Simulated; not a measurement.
# CdO: input, output and frames of a trajectory

Computed with an electronic-structure code, DFT PBE, scalar-relativistic, plane waves, PAW. Settings: plane waves to 420 eV, k-mesh 2×2×2 (shifted by 0.5, 0.5, 0.5 steps), Fermi–Dirac smearing 0.1 eV. The mesh is coarse. No spin polarisation.

16 atoms, starting at 1.04 times the perfect crystal's volume (space group Fm-3m, the cell as given, not relaxed at this level); Langevin thermostat and barostat at 1200 K (friction 0.02 fs⁻¹), target pressure 2 GPa; 58 steps of 2 fs. The run is short and not equilibrated. The steps keep the starting cell's plane waves.

The calculation finished and met its thresholds.

The run took 3.2 min on 4 threads of Arm Neoverse V1, with other jobs on the host, peak memory 0.88 GiB.

Command:
```bash
dft run input.yaml --threads 4 --pin off --max-ram 5120MiB --backend cpu --events-out ev --progress --plain --runs-dir out
```

Input:
```yaml
crystal:
  lattice:
    - [0.0, 4.7581005082, 4.7581005082]
    - [4.7581005082, 0.0, 4.7581005082]
    - [4.7581005082, 4.7581005082, 0.0]
  atoms:
    - { symbol: Cd, position: [0.0, 0.0, 0.0] }
    - { symbol: Cd, position: [0.0, 0.0, 0.5] }
    - { symbol: Cd, position: [0.0, 0.5, 0.0] }
    - { symbol: Cd, position: [0.0, 0.5, 0.5] }
    - { symbol: Cd, position: [0.5, 0.0, 0.0] }
    - { symbol: Cd, position: [0.5, 0.0, 0.5] }
    - { symbol: Cd, position: [0.5, 0.5, 0.0] }
    - { symbol: Cd, position: [0.5, 0.5, 0.5] }
    - { symbol: O, position: [0.25, 0.25, 0.25] }
    - { symbol: O, position: [0.25, 0.25, 0.75] }
    - { symbol: O, position: [0.25, 0.75, 0.25] }
    - { symbol: O, position: [0.25, 0.75, 0.75] }
    - { symbol: O, position: [0.75, 0.25, 0.25] }
    - { symbol: O, position: [0.75, 0.25, 0.75] }
    - { symbol: O, position: [0.75, 0.75, 0.25] }
    - { symbol: O, position: [0.75, 0.75, 0.75] }
basis:
  ecutwfc: 420
kpoints:
  mp_grid: { grid: [2, 2, 2], shift: [0.5, 0.5, 0.5] }
hamiltonian:
  xc: pbe
scf:
  occupations: { method: fermi_dirac, width: 0.1034 }
  lower_state_search: "off"
  convergence: { dr2_threshold: 1.0e-07 }
output:
  forces: true
  stress: true
md:
  timestep: 2.0
  n_steps: 58
  ensemble: npt_langevin
  temperature: 1200.0
  initial_velocities: maxwell_boltzmann
  seed: 98021
  friction: 0.02
  pressure: 2.0
```

Output (its end):
```
...
Fermi energy:    11.210555 eV
--- Per-component energies (eV) ---
  E_band       = -3200.150107
  E_kinetic    = 5422.076198
  E_local      = -26319.342203  (includes V_loc(G=0)·N_el)
  E_nonlocal   = 667.591808
  E_hartree    = 12084.720576
  E_xc         = -1996.472917
  E_vxc        = -2516.061352  (∫ρ·V_xc dr)
  E_paw        = -33940.147760  (= ΣΔE_a)
  E_vpaw       = -4623.875733  (= ΣTr[D̂ρ^β])
  E_aug_tail   = 0.018982  (compensation charges beyond the density's cutoff)
  E_ewald      = -26487.350049
  E_smearing   = -0.023442  (= −TS)
  E_closure    = 0.000000  (closes the sum)
  Σ components = -70568.928808   (vs F -70568.928808, Δ=0.00e0)
--- Forces (eV/Å), atoms counted from 1 ---
  atom   1  Cd     1.23833049    -1.02668469     0.12664890
  atom   2  Cd     2.25744144    -0.39491443    -0.86547573
  atom   3  Cd     0.50767463     0.21767553     0.78814520
  atom   4  Cd    -0.52861319     0.30255819    -0.41860960
  atom   5  Cd    -0.58885336     0.53452625    -0.09333202
  atom   6  Cd     0.72154217     0.18086083     0.46905184
  atom   7  Cd    -1.01719140    -0.05405534    -0.42409177
  atom   8  Cd    -1.17731650     0.17683614    -0.02397259
  atom   9  O      0.72394974     0.10069261     0.88285308
  atom  10  O      0.84621241    -0.42127252     0.54220130
  atom  11  O     -0.12056978     0.30749050    -0.47586975
  atom  12  O     -2.45661298    -0.25114779    -0.38684747
  atom  13  O     -0.51927540    -0.61807785    -1.38159673
  atom  14  O      0.60413398    -0.04905659     1.50876815
  atom  15  O      0.21508281     0.82482043    -0.32584469
  atom  16  O     -0.70592373     0.16976301     0.07796796
  max |Σ_I F_I| component: 1.43e-5 eV/Å
--- Stress (GPa, compression-positive) ---
       -0.323511      -0.514418      -0.356465
       -0.514418      -3.435323      -0.200633
       -0.356465      -0.200633      -0.164348
  P = ⅓ Tr σ = -1.3077 GPa (-13.077 kbar)
--- MD trajectory: 58 steps, t = 0.0 → 116.0 fs ---
  final state: T = 1229.9 K   F+E_penalty+E_count = -70568.92813646 eV   E_kin = 2.543690 eV
  conserved energy: peak-to-peak 5.562e-3 eV (3.477e-4 eV/atom) over 116.0 fs
  cell: V = 229.8218 Å³ at the end; means of 59 rows, the approach among them: V = 225.0587 Å³, P_inst = 1.0301 GPa
  mean static stress (GPa): xx 0.0921  yy 0.0696  zz -0.1288  yz -0.1194  xz -0.2022  xy -0.5332
  the result is of one more SCF, on plane waves selected at the last cell: its energy does not rank with the rows'
```

Frames along the run (Å, eV/Å; dE is the potential energy from the first frame):

```xyz
16
Lattice="0.000 4.758 4.758 4.758 0.000 4.758 4.758 4.758 0.000" Properties=species:S:1:pos:R:3:forces:R:3 pbc="T T T" time_fs=0.00 dE_eV=0.0000 T_K=1125
Cd    0.000    0.000    0.000    0.000    0.000    0.000
Cd    2.379    2.379    0.000    0.000    0.000    0.000
Cd    2.379    0.000    2.379    0.000    0.000    0.000
Cd    4.758    2.379    2.379    0.000    0.000    0.000
Cd    0.000    2.379    2.379    0.000    0.000    0.000
Cd    2.379    4.758    2.379    0.000    0.000    0.000
Cd    2.379    2.379    4.758    0.000    0.000    0.000
Cd    4.758    4.758    4.758    0.000    0.000    0.000
O     2.379    2.379    2.379    0.000    0.000    0.000
O     4.758    4.758    2.379    0.000    0.000    0.000
O     4.758    2.379    4.758    0.000    0.000    0.000
O     7.137    4.758    4.758    0.000    0.000    0.000
O     2.379    4.758    4.758    0.000    0.000    0.000
O     4.758    7.137    4.758    0.000    0.000    0.000
O     4.758    4.758    7.137    0.000    0.000    0.000
O     7.137    7.137    7.137    0.000    0.000    0.000
16
Lattice="0.000 4.758 4.758 4.758 0.000 4.758 4.758 4.758 0.000" Properties=species:S:1:pos:R:3:forces:R:3 pbc="T T T" time_fs=8.00 dE_eV=0.2387 T_K=1103
Cd   -0.005   -0.028   -0.014    0.228    0.508    0.008
Cd    2.366    2.386    0.012   -0.046   -0.255   -0.019
Cd    2.358   -0.011    2.370    0.175    0.108    0.475
Cd    4.792    2.371    2.371   -0.310   -0.117    0.161
Cd    0.007    2.396    2.378   -0.103   -0.129   -0.337
Cd    2.389    4.763    2.381    0.002   -0.143    0.162
Cd    2.340    2.413    4.764    0.485   -0.086   -0.192
Cd    4.819    4.795    4.740   -0.227   -0.089    0.044
O     2.333    2.417    2.384    0.262   -0.175    0.145
O     4.717    4.692    2.390    0.235    0.169   -0.013
O     4.697    2.478    4.772    0.204   -0.504   -0.167
O     7.237    4.665    4.779   -0.373    0.365   -0.415
O     2.421    4.796    4.919   -0.301    0.178   -0.748
O     4.792    7.189    4.681   -0.065   -0.376    0.339
O     4.784    4.746    7.080   -0.002    0.400    0.276
O     7.165    7.066    7.087   -0.164    0.148    0.280
16
Lattice="0.000 4.763 4.763 4.763 0.000 4.763 4.763 4.763 0.000" Properties=species:S:1:pos:R:3:forces:R:3 pbc="T T T" time_fs=18.00 dE_eV=1.0285 T_K=1049
Cd   -0.014   -0.063   -0.031    0.706    1.145    0.047
Cd    2.334    2.390    0.046    0.003   -0.546   -0.062
Cd    2.343   -0.012    2.371    0.406    0.167    1.187
Cd    4.850    2.353    2.359   -0.613   -0.230    0.356
Cd    0.026    2.404    2.379   -0.579   -0.246   -0.734
Cd    2.396    4.777    2.386    0.283   -0.720    0.206
Cd    2.303    2.461    4.798    1.163   -0.165   -0.456
Cd    4.898    4.842    4.711   -0.505   -0.263    0.275
O     2.247    2.477    2.406    0.833   -0.476    0.005
O     4.741    4.631    2.437    0.264    0.337   -0.254
O     4.635    2.541    4.725    0.503   -0.859   -0.099
O     7.353    4.606    4.773   -1.031    0.470   -0.677
O     2.492    4.781    5.042   -0.467    0.638   -1.437
O     4.856    7.269    4.631   -0.471   -1.004    0.746
O     4.874    4.690    7.029   -0.398    0.945    0.342
O     7.202    6.943    7.063   -0.098    0.807    0.555
16
Lattice="0.000 4.773 4.773 4.773 0.000 4.773 4.773 4.773 0.000" Properties=species:S:1:pos:R:3:forces:R:3 pbc="T T T" time_fs=26.00 dE_eV=1.7846 T_K=872
Cd   -0.010   -0.070   -0.054    1.162    1.788    0.122
Cd    2.304    2.392    0.072    0.157   -0.515   -0.015
Cd    2.343   -0.016    2.380    0.579    0.264    1.333
Cd    4.907    2.342    2.354   -0.833   -0.330    0.357
Cd    0.053    2.411    2.368   -0.974   -0.413   -0.706
Cd    2.394    4.797    2.403    0.588   -1.433    0.139
Cd    2.298    2.515    4.841    1.421   -0.314   -0.605
Cd    4.949    4.873    4.685   -0.588   -0.254    0.541
O     2.214    2.498    2.465    1.188   -0.518   -0.251
O     4.808    4.576    2.474    0.095    0.615   -0.455
O     4.610    2.572    4.679    0.685   -1.023    0.102
O     7.457    4.578    4.771   -1.906    0.426   -0.608
O     2.545    4.806    5.079   -0.473    0.847   -1.513
O     4.902    7.370    4.621   -0.570   -1.854    0.851
O     4.922    4.647    7.003   -0.580    1.331    0.183
O     7.246    6.885    7.081    0.050    1.386    0.527
16
Lattice="0.000 4.795 4.795 4.795 0.000 4.795 4.795 4.795 0.000" Properties=species:S:1:pos:R:3:forces:R:3 pbc="T T T" time_fs=36.00 dE_eV=1.8303 T_K=913
Cd   -0.004   -0.057   -0.067    1.323    1.846    0.112
Cd    2.261    2.381    0.082    0.462   -0.067    0.005
Cd    2.363   -0.037    2.403    0.716    0.417    0.581
Cd    4.966    2.344    2.365   -0.970   -0.214    0.224
Cd    0.052    2.421    2.329   -0.711   -0.182   -0.148
Cd    2.416    4.805    2.413    0.543   -1.420    0.049
Cd    2.320    2.591    4.895    1.225   -0.234   -0.780
Cd    5.005    4.926    4.681   -0.583   -0.116    0.535
O     2.226    2.493    2.521    0.946   -0.322   -0.204
O     4.867    4.607    2.507    0.042    0.511   -0.665
O     4.650    2.603    4.684    0.428   -1.080    0.132
O     7.543    4.541    4.731   -2.293    0.434   -0.392
O     2.607    4.976    5.046   -0.672    0.039   -0.732
O     4.929    7.451    4.674   -0.118   -1.995    0.590
O     4.958    4.696    6.928   -0.424    1.063    0.494
O     7.308    6.904    7.127    0.085    1.321    0.201
16
Lattice="0.000 4.816 4.816 4.816 0.000 4.816 4.816 4.816 0.000" Properties=species:S:1:pos:R:3:forces:R:3 pbc="T T T" time_fs=44.00 dE_eV=1.5343 T_K=1007
Cd    0.005   -0.026   -0.078    0.549    0.776    0.100
Cd    2.232    2.375    0.099    0.666    0.626   -0.113
Cd    2.375   -0.048    2.422    0.766    0.508    0.001
Cd    5.016    2.337    2.363   -0.959    0.034    0.159
Cd    0.041    2.430    2.311   -0.318    0.015    0.226
Cd    2.451    4.805    2.422    0.386   -0.902   -0.019
Cd    2.358    2.645    4.926    0.802   -0.213   -0.851
Cd    5.036    4.963    4.701   -0.512   -0.007    0.381
O     2.262    2.488    2.509    0.467   -0.120    0.090
O     4.913    4.657    2.545   -0.026    0.311   -0.990
O     4.704    2.613    4.691    0.047   -1.093    0.132
O     7.530    4.523    4.689   -1.250    0.587   -0.110
O     2.631    5.108    4.971   -0.787   -1.140   -0.133
O     4.922    7.421    4.760    0.411   -0.810    0.374
O     4.956    4.781    6.899   -0.165    0.572    0.931
O     7.390    6.964    7.179   -0.078    0.858   -0.177
16
Lattice="0.000 4.838 4.838 4.838 0.000 4.838 4.838 4.838 0.000" Properties=species:S:1:pos:R:3:forces:R:3 pbc="T T T" time_fs=54.00 dE_eV=1.5197 T_K=904
Cd    0.031    0.019   -0.111   -0.235   -0.098    0.138
Cd    2.215    2.381    0.113    0.989    1.419   -0.241
Cd    2.385   -0.042    2.410    0.703    0.478   -0.313
Cd    5.067    2.317    2.350   -0.881    0.484    0.185
Cd    0.021    2.421    2.312    0.146    0.164    0.399
Cd    2.483    4.789    2.444    0.327   -0.186   -0.143
Cd    2.421    2.697    4.944    0.380   -0.339   -0.846
Cd    5.085    5.012    4.713   -0.473   -0.137    0.120
O     2.309    2.462    2.471   -0.115    0.153    0.362
O     4.937    4.681    2.536   -0.192    0.324   -1.001
O     4.801    2.597    4.668   -0.468   -0.881    0.286
O     7.489    4.565    4.595   -0.208    0.495    0.553
O     2.590    5.183    4.873   -0.672   -2.046   -0.013
O     4.892    7.351    4.865    0.810    0.289   -0.091
O     4.933    4.909    6.904    0.151   -0.251    1.078
O     7.478    7.092    7.210   -0.262    0.132   -0.473
16
Lattice="0.000 4.848 4.848 4.848 0.000 4.848 4.848 4.848 0.000" Properties=species:S:1:pos:R:3:forces:R:3 pbc="T T T" time_fs=62.00 dE_eV=1.6441 T_K=1064
Cd    0.074    0.050   -0.146   -0.664   -0.368    0.161
Cd    2.207    2.403    0.099    1.353    1.087   -0.256
Cd    2.404   -0.028    2.385    0.558    0.451   -0.583
Cd    5.093    2.301    2.326   -0.834    1.232    0.425
Cd    0.005    2.417    2.299    0.213    0.108    0.471
Cd    2.482    4.780    2.446    0.483    0.051   -0.324
Cd    2.470    2.732    4.930    0.253   -0.490   -0.731
Cd    5.127    5.042    4.717   -0.465   -0.307    0.090
O     2.345    2.480    2.441   -0.472    0.073    0.268
O     4.966    4.641    2.533   -0.289    0.592   -0.965
O     4.851    2.574    4.648   -0.789   -0.650    0.599
O     7.465    4.593    4.514    0.319    0.375    1.114
O     2.493    5.157    4.757   -0.502   -1.527    0.343
O     4.947    7.301    4.932    0.620    0.662   -0.702
O     4.937    5.018    6.963    0.025   -1.276    0.653
O     7.470    7.147    7.222    0.191   -0.012   -0.565
16
Lattice="0.000 4.860 4.860 4.860 0.000 4.860 4.860 4.860 0.000" Properties=species:S:1:pos:R:3:forces:R:3 pbc="T T T" time_fs=72.00 dE_eV=1.8635 T_K=992
Cd    0.120    0.102   -0.209   -1.383   -0.675    0.340
Cd    2.182    2.449    0.087    1.663    0.455   -0.405
Cd    2.416   -0.014    2.359    0.372    0.335   -0.466
Cd    5.107    2.287    2.311   -0.850    2.017    0.515
Cd    0.008    2.409    2.309   -0.086    0.108    0.494
Cd    2.485    4.794    2.440    0.687    0.169   -0.511
Cd    2.521    2.762    4.913    0.080   -0.706   -0.513
Cd    5.193    5.084    4.713   -0.490   -0.440   -0.021
O     2.362    2.500    2.390   -0.618   -0.151    0.236
O     4.953    4.571    2.490   -0.265    0.965   -0.429
O     4.855    2.519    4.677   -0.861   -0.242    0.726
O     7.472    4.644    4.499    0.365    0.356    1.111
O     2.340    5.069    4.711    0.217   -0.412    0.588
O     4.989    7.290    4.972    0.455    0.529   -1.215
O     4.977    5.084    7.056   -0.136   -2.105    0.094
O     7.423    7.252    7.270    0.849   -0.202   -0.544
16
Lattice="0.000 4.869 4.869 4.869 0.000 4.869 4.869 4.869 0.000" Properties=species:S:1:pos:R:3:forces:R:3 pbc="T T T" time_fs=80.00 dE_eV=1.9686 T_K=999
Cd    0.142    0.123   -0.266   -2.409   -0.933    0.613
Cd    2.162    2.491    0.078    1.575    0.245   -0.463
Cd    2.421   -0.019    2.336    0.234    0.376   -0.312
Cd    5.130    2.291    2.320   -1.098    1.571    0.045
Cd    0.020    2.394    2.321   -0.214    0.146    0.547
Cd    2.485    4.813    2.425    0.812    0.061   -0.343
Cd    2.566    2.781    4.902   -0.218   -0.828   -0.537
Cd    5.237    5.107    4.708   -0.469   -0.283   -0.086
O     2.369    2.488    2.353   -0.588   -0.158    0.193
O     4.896    4.516    2.435   -0.204    1.218    0.179
O     4.798    2.454    4.743   -0.312    0.186    0.605
O     7.515    4.689    4.500   -0.025    0.201    0.917
O     2.217    5.026    4.775    1.516    0.146    0.391
O     5.028    7.325    4.927    0.348   -0.033   -1.000
O     5.007    5.058    7.150   -0.077   -1.551   -0.544
O     7.383    7.315    7.247    1.131   -0.363   -0.205
16
Lattice="0.000 4.878 4.878 4.878 0.000 4.878 4.878 4.878 0.000" Properties=species:S:1:pos:R:3:forces:R:3 pbc="T T T" time_fs=90.00 dE_eV=2.0304 T_K=1203
Cd    0.145    0.152   -0.295   -2.682   -1.116    0.837
Cd    2.121    2.565    0.058    1.591    0.021   -0.304
Cd    2.428   -0.015    2.298    0.317    0.434    0.311
Cd    5.130    2.327    2.331   -1.070    0.895   -0.451
Cd    0.029    2.368    2.342   -0.164    0.164    0.597
Cd    2.472    4.832    2.409    0.841   -0.028   -0.211
Cd    2.597    2.782    4.891   -0.678   -0.580   -0.638
Cd    5.298    5.130    4.714   -0.492    0.033   -0.104
O     2.406    2.471    2.340   -0.316   -0.021    0.063
O     4.852    4.609    2.332   -0.068    0.730    0.768
O     4.744    2.427    4.815    0.357    0.605    0.169
O     7.626    4.769    4.591   -0.906   -0.015    0.282
O     2.150    5.060    4.909    2.319    0.235   -0.024
O     5.084    7.404    4.775    0.349   -0.708   -0.216
O     4.997    4.962    7.227    0.152   -0.247   -1.217
O     7.407    7.361    7.221    0.452   -0.401    0.137
16
Lattice="0.000 4.879 4.879 4.879 0.000 4.879 4.879 4.879 0.000" Properties=species:S:1:pos:R:3:forces:R:3 pbc="T T T" time_fs=98.00 dE_eV=2.1956 T_K=1094
Cd    0.130    0.178   -0.301   -1.136   -1.183    0.900
Cd    2.095    2.613    0.050    1.607   -0.052   -0.209
Cd    2.436   -0.009    2.255    0.471    0.396    1.063
Cd    5.108    2.369    2.327   -0.938    0.599   -0.566
Cd    0.029    2.332    2.341   -0.169    0.218    0.552
Cd    2.439    4.845    2.399    0.831   -0.083   -0.177
Cd    2.615    2.764    4.878   -1.232   -0.363   -0.704
Cd    5.335    5.131    4.707   -0.592    0.107   -0.065
O     2.395    2.432    2.342    0.100    0.192   -0.075
O     4.772    4.712    2.275    0.177    0.150    0.909
O     4.698    2.423    4.861    1.101    0.720   -0.230
O     7.704    4.870    4.672   -1.645   -0.387   -0.002
O     2.217    5.124    5.010    1.060    0.083   -0.991
O     5.135    7.385    4.651    0.309   -0.557    0.465
O     4.983    4.862    7.235    0.316    0.442   -1.205
O     7.427    7.373    7.215   -0.258   -0.283    0.337
16
Lattice="0.000 4.870 4.870 4.870 0.000 4.870 4.870 4.870 0.000" Properties=species:S:1:pos:R:3:forces:R:3 pbc="T T T" time_fs=108.00 dE_eV=2.5863 T_K=977
Cd    0.098    0.196   -0.295    0.810   -1.094    0.545
Cd    2.074    2.661    0.064    1.771   -0.292   -0.481
Cd    2.439   -0.008    2.217    0.544    0.241    1.284
Cd    5.065    2.409    2.293   -0.712    0.428   -0.505
Cd    0.035    2.278    2.345   -0.441    0.452    0.140
Cd    2.403    4.839    2.370    0.707    0.024    0.107
Cd    2.641    2.729    4.838   -1.478   -0.093   -0.625
Cd    5.372    5.125    4.693   -0.928    0.148    0.006
O     2.344    2.380    2.285    0.663    0.318    0.329
O     4.699    4.796    2.314    0.523   -0.434    0.778
O     4.716    2.455    4.866    1.072    0.577   -0.518
O     7.776    4.931    4.821   -2.576   -0.441   -0.123
O     2.362    5.211    5.021   -0.159   -0.263   -1.803
O     5.150    7.373    4.522    0.469   -0.290    1.314
O     4.948    4.793    7.168    0.431    0.837   -0.772
O     7.416    7.397    7.190   -0.697   -0.116    0.325
16
Lattice="0.000 4.862 4.862 4.862 0.000 4.862 4.862 4.862 0.000" Properties=species:S:1:pos:R:3:forces:R:3 pbc="T T T" time_fs=116.00 dE_eV=2.5875 T_K=1230
Cd    0.078    0.194   -0.263    1.238   -1.027    0.127
Cd    2.050    2.693    0.069    2.257   -0.395   -0.866
Cd    2.464   -0.019    2.169    0.508    0.218    0.788
Cd    5.024    2.434    2.256   -0.529    0.303   -0.419
Cd    0.037    2.246    2.342   -0.589    0.535   -0.093
Cd    2.369    4.830    2.356    0.722    0.181    0.469
Cd    2.645    2.708    4.793   -1.017   -0.054   -0.424
Cd    5.380    5.116    4.677   -1.177    0.177   -0.024
O     2.330    2.362    2.216    0.724    0.101    0.883
O     4.649    4.786    2.366    0.846   -0.421    0.542
O     4.785    2.488    4.771   -0.121    0.307   -0.476
O     7.765    4.941    4.924   -2.457   -0.251   -0.387
O     2.451    5.264    4.936   -0.519   -0.618   -1.382
O     5.152    7.374    4.486    0.604   -0.049    1.509
O     4.950    4.795    7.076    0.215    0.825   -0.326
O     7.423    7.386    7.176   -0.706    0.170    0.078
```